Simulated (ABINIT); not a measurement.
Al2Os:

```
Os Al
1.0
    -1.57766    1.57766    4.15127
     1.57766   -1.57766    4.15127
     1.57766    1.57766   -4.15127
Os Al
1 2
Direct
  0.00000 0.00000 0.00000
  0.66133 0.66133 0.00000
  0.33867 0.33867 0.00000
```

The cell comes from a database or a generator and needn't be the stable form of this composition.

* Program: ABINIT 10.8.3 (patched build)
* Task: single point
* Functional: PBE
* Potentials or basis: JTH PAW PBE v2.0
* Cutoff: 408 eV
* k mesh: 12 × 12 × 12
* Occupations: fermi-dirac, width 0.05 eV
* Spin: no spin polarisation

On this cell: pressure 4.3 GPa; largest force 0.111 eV/Å; band gap on the k mesh 0.36 eV, indirect (least direct gap 1.25 eV).

The same run follows on a disturbed copy (atoms moved at random, drawn with an rms of 0.05 Å):

```
Os Al
1.0
    -1.57766    1.57766    4.15127
     1.57766   -1.57766    4.15127
     1.57766    1.57766   -4.15127
Os Al
1 2
Direct
  0.99331 0.99481 0.00652
  0.65423 0.66117 0.99911
  0.33698 0.34193 0.00684
```

Task: What changes?

Result: The energy moves by +5.5 meV/atom; pressure 4.5 GPa; largest force 0.558 eV/Å; band gap on the k mesh 0.35 eV, indirect (least direct gap 1.23 eV).

Forces on the atoms (eV/Å):
```
Os   0.022 -0.119  0.545
Al   0.047  0.145 -0.110
Al  -0.068 -0.026 -0.434
```

Stress tensor (GPa, compression positive):
```
 4.57  0.01  0.01
 0.01  4.56 -0.08
 0.01 -0.08  4.49
```

Caveats: spin-orbit coupling is left out, which moves the levels of the heavy elements.

A k mesh can miss the band edges.

Timing: of two timed runs behind this (PBE single point; inputs of 3 atoms), the shorter needed 87 s of wall time and the longer 7.3 min, on one thread of Arm Neoverse N1. Launch command: `abinit run.abi > log 2>&1`. The hosts were shared with other jobs, which can slow a run.
